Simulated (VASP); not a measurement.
The system is K2PdBr4.

```
CELL_PARAMETERS angstrom
7.40900 0.00000 0.00000
0.00000 7.40900 0.00000
0.00000 0.00000 4.30900
ATOMIC_POSITIONS crystal
Pd 0.00000 0.00000 0.00000
Br 0.23323 0.76677 0.00000
Br 0.76677 0.76677 0.00000
Br 0.76677 0.23323 0.00000
Br 0.23323 0.23323 0.00000
K 0.00000 0.50000 0.50000
K 0.50000 0.00000 0.50000
```

* Program: VASP 6.6.1
* Task: single point
* Functional: PBE
* Potentials or basis: VASP PAW PBE potentials, release 64 (Pd, Br, K_sv)
* Cutoff: 520 eV
* k mesh: 4 × 4 × 6
* Occupations: fermi-dirac, width 0.05 eV
* Spin: no spin polarisation

On this cell: pressure 1.2 GPa; largest force 0.232 eV/Å; band gap on the k mesh 1.18 eV, indirect (least direct gap 1.21 eV).

The same run follows on a disturbed copy (atoms moved at random, drawn with an rms of 0.05 Å):

```xyz
7
Lattice="7.4090 0.0000 0.0000 0.0000 7.4090 0.0000 0.0000 0.0000 4.3090" Properties=species:S:1:pos:R:3 pbc="T T T"
Pd   -0.0018    0.0045   -0.0240
Br    1.7587    5.7244    0.0235
Br    5.7011    5.6977    0.0276
Br    5.7248    1.7488   -0.0078
Br    1.6987    1.7363   -0.0157
K    -0.0222    3.6913    2.1522
K     3.7349    0.0168    2.1034
```

Q: What changes?

A: The energy moves by +5.0 meV/atom; pressure 1.6 GPa; largest force 0.494 eV/Å; band gap on the k mesh 1.24 eV, indirect (least direct gap 1.26 eV).

Forces on the atoms (eV/Å):
```
Pd   0.240  0.052  0.094
Br   0.122 -0.294 -0.057
Br  -0.318 -0.328 -0.057
Br  -0.443  0.214 -0.037
Br   0.360  0.265 -0.033
K    0.063  0.069  0.010
K   -0.023  0.023  0.080
```

Stress tensor (GPa, compression positive):
```
 2.02  0.12 -0.01
 0.12  1.95 -0.01
-0.01 -0.01  0.84
```

A k mesh can miss the band edges.

Cost: of two timed runs behind this (PBE single point; inputs of 7 atoms), the shorter needed 2.4 min of wall time and the longer 3.9 min, on one MPI rank of Intel Xeon Platinum 8559C (Emerald Rapids). Launch command: `mpirun -np 1 vasp_std > vasp.out`. The hosts were shared, so the times are rough.
